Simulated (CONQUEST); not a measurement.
**CdO (Monteponite) under changes of volume**

One of the cells (12.970 Å³/atom); the others are scaled copies at fixed shape and fractional positions:

```
Cd O
1.0
     3.32269    0.00000    0.00000
     0.00000    3.32269    0.00000
     0.00000    0.00000    4.69900
Cd O
2 2
Direct
  0.00000 0.00000 0.00000
  0.50000 0.50000 0.50000
  0.00000 0.00000 0.50000
  0.50000 0.50000 0.00000
```

- Program: CONQUEST 1.3
- Functional: WC
- Potentials or basis: PseudoDojo NC PBEsol, DZP, grid of 32 × 32 × 48 points
- k mesh: 7 × 7 × 5
- Occupations: fermi-dirac, width 0.003 eV
- Spin: no spin polarisation

```csv
volume (Å³/atom),energy over the lowest point (meV/atom),pressure (GPa)
12.191,22.57,9.3
12.451,10.16,6.1
12.710,2.74,3.1
12.970,0.00,0.2
13.229,?,?
13.488,7.32,-4.6
13.748,16.43,-6.6
```

Task: What does the run at 13.229 Å³/atom give?

Result: Energy over the lowest point 1.68 meV/atom; pressure -2.3 GPa.

Worked out: A Birch-Murnaghan fit of order 3 (a polynomial in V^(-2/3)) to the other rows has its minimum at 13.00 Å³/atom with B0 = V·E''(V) = 132 GPa and B' = 3.3. It gives 1.69 meV/atom at 13.229 Å³/atom, against the run's 1.68, and -dE/dV = -2.3 GPa, against -2.3.

Energies are extrapolated to zero smearing.

Caveats: the potentials were made for another functional, which shifts forces and pressure; the basis of atomic orbitals isn't converged, which shifts pressures, moduli and gaps; the run breaks the cell's symmetry a little (some runs).

Timing: 7 timed runs behind this (WC equation of state) took 44 to 82 s of wall time each (median 55 s), on one thread of Intel Xeon Platinum 8559C (Emerald Rapids). Launch command: `Conquest`. The hosts were shared with other jobs, which can slow a run.
